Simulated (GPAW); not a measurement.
Runs of GPAW 26.7.0 on TiSi2. Symmetry: Fddd, No. 70, orthorhombic system. The conventional cell has a = 4.779 Å, b = 8.235 Å, c = 8.526 Å, α = 90.00°, β = 90.00°, γ = 90.00°. Around Ti (site symmetry 222) lie 10 Si at 2.55 to 2.78 Å. Si (site symmetry 2) has 5 Si at 2.52 to 2.79 Å and 5 Ti at 2.55 to 2.78 Å as nearest neighbours. The cell is a database's computed one.

```tsv
task	level	potentials or basis	cell	k mesh	cutoff (eV)	smearing	maxiter	band path	band points	convergence	supercell	gap on the mesh (eV)	pressure (GPa)	largest force (eV/Å)
band structure	PBE	GPAW PAW data sets (gpaw-data 1.2.1), pw	as given	5 × 5 × 5	600	fermi-dirac 0.05 eV	150	GYTZGXA1Y,TX1,XAZ,LG	80	-	-	-	2.4	0.04
band structure	RPBE	the program's PAW data sets (release 1.2.1) made for this functional, pw	as given	7 × 7 × 7	600	fermi-dirac 0.05 eV	150	GYTZGXA1Y,TX1,XAZ,LG	100	-	-	-	(b)	-
phonons	LDA	PAW data sets generated in the run's folder for this functional, pw	atoms relaxed	7 × 7 × 7	510	fermi-dirac 0.05 eV	150	-	-	density=1e-06 eigenstates=1e-09	1 × 1 × 1	none	-4.6	-
band structure	PBEsol	PAW data sets generated in the run's folder for this functional, pw	as given	5 × 5 × 5	600	fermi-dirac 0.05 eV	150	GYTZGXA1Y,TX1,XAZ,LG	80	-	-	-	-1.5	0.01
band structure	PBE	GPAW PAW data sets (gpaw-data 1.2.1), pw	as given	7 × 7 × 7	600	fermi-dirac 0.05 eV	150	GYTZGXA1Y,TX1,XAZ,LG	60	-	-	-	2.4	0.02
single point	PBE	GPAW PAW data sets (gpaw-data 1.2.1), pw	as given	7 × 7 × 7	600	gaussian 0.011 eV	150	-	-	-	-	none	2.4	0.01
band structure	r2SCAN	GPAW PAW data sets (gpaw-data 1.2.1), pw	as given	5 × 5 × 5	600	fermi-dirac 0.05 eV	150	GYTZGXA1Y,TX1,XAZ,LG	80	-	-	-	(c)	(a)
single point	PBEsol	PAW data sets generated in the run's folder for this functional, pw	as given	7 × 7 × 7	600	fermi-dirac 0.05 eV	150	-	-	-	-	none	-1.5	0.05
band structure	LDA	the program's PAW data sets (release 1.2.1) made for this functional, pw	as given	7 × 7 × 7	600	fermi-dirac 0.05 eV	150	GYTZGXA1Y,TX1,XAZ,LG	100	-	-	-	-4.7	0.06
relaxation of cell and atoms	RPBE	the program's PAW data sets (release 1.2.1) made for this functional, pw	relaxed	5 × 5 × 5	600	fermi-dirac 0.05 eV	150	-	-	density=1e-05 forces=0.0001	-	none	0.0	-
single point	LDA	the program's PAW data sets (release 1.2.1) made for this functional, pw	as given	6 × 6 × 6	450	fermi-dirac 0.05 eV	120	-	-	default	-	none	-4.6	0.11
```

Alike in all rows: no spin polarisation.

Q: Fill in the values left out.

A: (a) 0.08; (b) 5.1; (c) 0.3.

Caveats: the cutoff is short for stress and forces, so pressures can be off by a GPa or more (some runs); the cell is more than 3 GPa from zero pressure, which shifts response properties (some runs); the PAW data sets were made with another functional, which shifts forces and pressure a little (some runs); the real-space grid changes only in steps as the cell moves (some runs).

A k mesh can miss the band edges.

A gap of «none» marks a metal or a gap under the smearing width.

Not every run made on this cell is shown here.

Cost: 11 timed runs behind this needed 1.8 to 43 min of wall time each (median 7.7 min), on one thread of Arm Neoverse V1 or Arm Neoverse V2. Among them: LDA single point (6 atoms), 1.8 min; PBEsol band structure (6 atoms), 4.8 min; PBE band structure (2 runs, 6 atoms), 6 to 8 min each; LDA band structure (6 atoms), 7.7 min; RPBE cell relaxation (6 atoms), 13 min; LDA phonon run, 43 min. The times give a sense of scale, and aren't a controlled comparison. The hosts were shared with other jobs, which can slow a run.
